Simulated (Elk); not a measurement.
Deep levels in OsRu

```
CELL_PARAMETERS angstrom
2.72701 0.00000 0.00000
-1.36351 2.36166 0.00000
0.00000 0.00000 4.30032
ATOMIC_POSITIONS crystal
Ru 0.00000 0.00000 0.00000
Os 0.33333 0.66667 0.50000
```

Atom numbers follow the list: Ru1, Os2.

The cell is the one relaxed in the Materials Project (mp-1220023), not relaxed further here; entries there can be hypothetical.

Level of theory: Elk 11.2.3 with local patches, DFT, PBE, all-electron APW+lo, Dirac cores, scalar-relativistic bands.

Numerical set-up: a Γ-centred 12×12×7 k mesh, Fermi–Dirac smearing of 0.0272 eV, R·Kmax = 8 on the mean sphere radius, lmax = 10, no spin polarisation; no run of a second program bears this one out, and levels, gaps and moments can depend on Elk's basis and start.

Levels are Kohn–Sham eigenvalues in eV below the Fermi level. Cores are solved by the Dirac equation on point nuclei, without Breit or QED terms; the bands are scalar-relativistic. These are initial-state values: measured binding energies are usually larger (except deep s levels of the heaviest atoms), while splittings and shifts carry over better.

Os2 (sphere radius 2.37 bohr, 73.88 e inside): 1s 73766.8, 2s 12834.2, 2p1/2 12285.6, 2p3/2 10754.2, 3s 2983.0, 3p1/2 2738.1, 3p3/2 2404.1, 3d3/2 1994.65, 3d5/2 1922.31, 4s 625.79, 4p1/2 523.06, 4p3/2 444.61, 4d3/2 276.27, 4d5/2 261.74

**Question.** List the core levels of Ru1.

**Answer.** 1s 21923.4, 2s 3149.1, 2p1/2 2909.5, 2p3/2 2778.6, 3s 552.11, 3p1/2 459.19, 3p3/2 436.97, 3d3/2 272.56, 3d5/2 268.23.

**Question.** What are the spin–orbit splittings of the core shells of Os2?

**Answer.** 2p 1531.4 eV, 3p 334.0 eV, 3d 72.3 eV, 4p 78.4 eV, 4d 14.5 eV.

Shifts from these values (positive: deeper below the Fermi level) under changes of the run:

| change | Ru1 1s (eV) | Ru1 3d5/2 (eV) | Os2 1s (eV) | Os2 4d5/2 (eV) |
| --- | --- | --- | --- | --- |
| functional revPBE | +1.01 | -0.02 | +1.83 | +0.04 |
| volume scaled by 0.96 | -0.02 | +0.01 | -0.02 | +0.01 |
| functional AM05 | -27.09 | +0.10 | -57.06 | -0.29 |
| volume scaled by 1.04 | +0.01 | -0.01 | +0.01 | -0.01 |
| volume scaled by 0.98 | -0.01 | 0.00 | -0.01 | 0.00 |

Run times: 6 timed runs behind this (inputs of 2 atoms) took 97 s to 3.4 min of wall time each (median 2.4 min), on one thread of Arm Neoverse N1 (where recorded). Launch command of the longest: `OMP_NUM_THREADS=1 elk`. Some hosts were shared with other jobs.
